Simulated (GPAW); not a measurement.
# ZrC (Fm-3m) in GPAW: notebook, part 2 of 2

GPAW 26.7.0.

## 3. Relaxation of cell and atoms, PBEsol

Contents of run.py:

```python
from ase.filters import FrechetCellFilter
from ase.io import read, write
from ase.optimize import BFGS
from gpaw import GPAW, PW, setup_paths

setup_paths.insert(0, '.')

atoms = read('POSCAR')

calc = GPAW(mode=PW(800),
            xc='PBEsol',
            kpts={'size': (10, 10, 10), 'gamma': True},
            occupations={'name': 'fermi-dirac', 'width': 0.05},
            nbands=18,
            convergence={'density': 1e-05, 'forces': 0.0001},
            maxiter=150,
            txt='gpaw.txt')
atoms.calc = calc
opt = BFGS(FrechetCellFilter(atoms), trajectory='relax.traj', logfile='-')
done = opt.run(fmax=0.05, steps=40)
calc.write('gs.gpw')
write('result.traj', atoms)
print('Converged:', done)
print('Cell:', atoms.cell.cellpar().round(4))
print('Volume:', round(atoms.get_volume(), 4))
print(atoms.get_scaled_positions().round(5))
```

Contents of POSCAR:

```
ZrC
1.0
    0.0000000000      2.3650000000      2.3650000000
    2.3650000000      0.0000000000      2.3650000000
    2.3650000000      2.3650000000      0.0000000000
Zr C
1 1
Direct
    0.5000000000      0.5000000000      0.5000000000
    0.0000000000      0.0000000000      0.0000000000
```

Potentials or basis: PAW data sets generated in the run's folder for this functional, pw.

Launch:

```sh
$ gpaw-setup -f PBEsol C Zr
$ OMP_NUM_THREADS=1 python run.py
```

The run converged. Its results:

```yaml
Free_energy: -19.4886 eV
Relaxed_volume: 12.66 Å³/atom
Relaxed_cell: a = 3.296 Å, b = 3.296 Å, c = 3.296 Å, α = 60.00°, β = 60.00°, γ = 60.00°
Space_group_after_relaxing_to_0.05_Å: Fm-3m (No. 225)
Energy_gained_by_relaxing: 16.1 meV/atom
Ionic_steps: 3
Pressure_after_relaxing: 0.3 GPa
Band_gap_on_the_k_mesh: none (metal or under the smearing width)
```

The path:
| step | energy change (eV) | largest force (eV/Å) | pressure (GPa) | volume (Å³) |
| --- | --- | --- | --- | --- |
| 1 | 0.0000 | 0.0000 | -9.31 | 26.46 |
| 2 | -0.0202 | 0.0000 | -5.93 | 26.02 |
| 3 | -0.0321 | 0.0000 | 0.28 | 25.31 |

Final structure:
```
CELL_PARAMETERS angstrom
0.00000 2.33047 2.33047
2.33047 0.00000 2.33047
2.33047 2.33047 0.00000
ATOMIC_POSITIONS crystal
Zr 0.50000 0.50000 0.50000
C 0.00000 0.00000 0.00000
```

Levels at points of the mesh, in eV from the Fermi level:
```
           k point  band 6  band 7  band 8  band 9  band 10  band 11
(0.00, 0.00, 0.00)    0.95    0.95    0.95    1.05     1.05     1.05
(0.50, 0.50, 0.00)   -2.04   -1.90    0.08    0.08     4.58     5.84
(0.50, 0.50, 0.50)   -5.44   -3.02   -3.02    4.61     4.61     5.47
```

Caveat: the real-space grid changes only in steps as the cell moves.

## 4. Relaxation of cell and atoms, RPBE

Contents of run.py:

```python
from ase import Atoms
from ase.filters import FrechetCellFilter
from ase.io import write
from ase.optimize import FIRE
from gpaw import GPAW, PW

atoms = Atoms(['Zr', 'C'],
              cell=[[0.0, 2.365, 2.365],
                    [2.365, 0.0, 2.365],
                    [2.365, 2.365, 0.0]],
              scaled_positions=[[0.5, 0.5, 0.5],
                                [0.0, 0.0, 0.0]],
              pbc=True)

calc = GPAW(mode=PW(800),
            xc='RPBE',
            kpts={'size': (10, 10, 10), 'gamma': True},
            occupations={'name': 'fermi-dirac', 'width': 0.05},
            nbands=18,
            convergence={'density': 1e-05, 'forces': 0.0001},
            maxiter=150,
            txt='gpaw.txt')
atoms.calc = calc
opt = FIRE(FrechetCellFilter(atoms), trajectory='relax.traj', logfile='-')
done = opt.run(fmax=0.02, steps=100)
calc.write('gs.gpw')
write('result.traj', atoms)
print('Converged:', done)
print('Cell:', atoms.cell.cellpar().round(4))
print('Volume:', round(atoms.get_volume(), 4))
print(atoms.get_scaled_positions().round(5))
```

Potentials or basis: the program's PAW data sets (release 1.2.1) made for this functional, pw.

Launch:

```sh
$ OMP_NUM_THREADS=1 python run.py
```

gpaw.txt:

```text
__  _  _
 | _ |_)|_||  |
 |__||  | ||/\| - 26.7.0

Input parameters:
  mode=PW(ecut=800.0),
  convergence={'density': 1e-05, 'forces': 0.0001},
  kpts=MonkhorstPack(size=(10, 10, 10), gamma=True),
  maxiter=150,
  nbands=18,
  occupations=Occupations(name='fermi-dirac', width=0.05),
  xc=XC(name='RPBE')

Diagonalizing LCAO Hamiltonian
Converting LCAO to pw mode

               Zr

       C

Atoms  # Å, Bohr magnetons
|   | symbol |        x |        y |        z |    initial magnetic moments |
|---|--------|----------|----------|----------|-----------------------------|
| 0 |     Zr | 2.365000 | 2.365000 | 2.365000 | ( 0.0000,  0.0000,  0.0000) |
| 1 |      C | 0.000000 | 0.000000 | 0.000000 | ( 0.0000,  0.0000,  0.0000) |

Unit cell  # Å
| periodic |        x |        y |        z |  lengths |    angles |
|----------|----------|----------|----------|----------|-----------|
|      yes | 0.000000 | 2.365000 | 2.365000 | 3.344615 | 60.000000 |
[... 474 lines left out ...]
Energy contributions:
  Kinetic:          12.226116
  Coulomb:         -14.620258
  Zero:              0.349455
  External:          0.000000
  Xc:              -15.463627
  Entropy:          -0.002561
  Spinorbit:         0.000000
  ----------------------------
  Free energy:     -17.510875
  Extrapolated:    -17.509594

dipole moment: (-9.416697, -9.416697, -9.416697)  # |e|*Ang

Fermi level: 10.344
Eigenvalues  # (at kpt = [0.000, 0.000, 0.000])
| band index |      eig [eV] | occ [0-2] |
|------------|---------------|-----------|
|          0 |       -37.891 |     2.000 |
|          1 |       -15.625 |     2.000 |
|          2 |       -15.625 |     2.000 |
|          3 |       -15.625 |     2.000 |
|          4 |        -0.961 |     2.000 |
|          5 |        11.265 |     0.000 |
|          6 |        11.265 |     0.000 |
|          7 |        11.265 |     0.000 |
|          8 |        11.434 |     0.000 |
|          9 |        11.434 |     0.000 |
|         10 |        11.434 |     0.000 |
|         11 |        13.085 |     0.000 |
|         12 |        13.085 |     0.000 |
|        ... |               |           |
|         17 |        32.297 |     0.000 |

No gap
No difference between direct/indirect transitions

Stress tensor  # eV/Ang^3
|        x |         y |         z |
|----------|-----------|-----------|
| 0.001454 |  0.000000 |  0.000000 |
| 0.000000 |  0.001454 | -0.000000 |
| 0.000000 | -0.000000 |  0.001454 |

Forces  # eV/Ang
|        x |        y |        z |
|----------|----------|----------|
|  0.00000 |  0.00000 |  0.00000 |  # Zr   0
| -0.00000 | -0.00000 | -0.00000 |  # C    1

# Writing to gs.gpw (mode='')
```

stdout:

```text
Step          Energy          fmax
FIRE:    0      -17.510873        0.026078
FIRE:    1      -17.510875        0.019230
Converged: True
Cell: [ 3.3442  3.3442  3.3442 60.     60.     60.    ]
Volume: 26.4456
[[0.5 0.5 0.5]
 [0.  0.  0. ]]
```

What came out:

```yaml
Free_energy: -17.5109 eV
Relaxed_volume: 13.22 Å³/atom
Relaxed_cell: a = 3.344 Å, b = 3.344 Å, c = 3.344 Å, α = 60.00°, β = 60.00°, γ = 60.00°
Space_group_after_relaxing_to_0.05_Å: Fm-3m (No. 225)
Energy_gained_by_relaxing: 0.0 meV/atom
Ionic_steps: 2
Pressure_after_relaxing: -0.2 GPa
Band_gap_on_the_k_mesh: none (metal or under the smearing width)
```

Final structure:
```yaml
crystal:
  lattice:
    - [0.00000, 2.36469, 2.36469]
    - [2.36469, 0.00000, 2.36469]
    - [2.36469, 2.36469, 0.00000]
  atoms:
    - { symbol: Zr, position: [0.50000, 0.50000, 0.50000] }
    - { symbol: C, position: [0.00000, 0.00000, 0.00000] }
```

Levels at points of the mesh, in eV from the Fermi level:
| k point | band 5 | band 6 | band 7 | band 8 | band 9 | band 10 | band 11 | band 12 |
| --- | --- | --- | --- | --- | --- | --- | --- | --- |
| (0.00, 0.00, 0.00) | -11.30 | 0.92 | 0.92 | 0.92 | 1.09 | 1.09 | 1.09 | 2.74 |
| (0.50, 0.50, 0.00) | -10.12 | -2.12 | -1.69 | 0.02 | 0.02 | 4.32 | 5.51 | 5.51 |
| (0.50, 0.50, 0.50) | -8.36 | -5.22 | -2.87 | -2.87 | 4.39 | 4.39 | 5.22 | 6.43 |

Caveat: the real-space grid changes only in steps as the cell moves.

## 5. Overview

| level | potentials or basis | optimizer | fmax | max steps | gap on the mesh (eV) | pressure (GPa) | relaxed volume (Å³/atom) |
| --- | --- | --- | --- | --- | --- | --- | --- |
| LDA | the program's PAW data sets (release 1.2.1) made for this functional, pw | LBFGS | 0.05 eV/Å | 40 | none | 0.6 | - |
| PBEsol | PAW data sets generated in the run's folder for this functional, pw | BFGS | 0.05 eV/Å | 40 | none | 0.3 | 12.66 |
| RPBE | the program's PAW data sets (release 1.2.1) made for this functional, pw | FIRE | 0.02 eV/Å | 100 | none | -0.2 | 13.22 |

Alike in all rows: task relaxation of cell and atoms; no spin polarisation; cell relaxed; k mesh 10 × 10 × 10; cutoff (eV) 800; smearing fermi-dirac 0.05 eV.

Caveats: the real-space grid changes only in steps as the cell moves.

Total energies depend on the potentials used, so only differences within one code and one set of settings carry meaning.
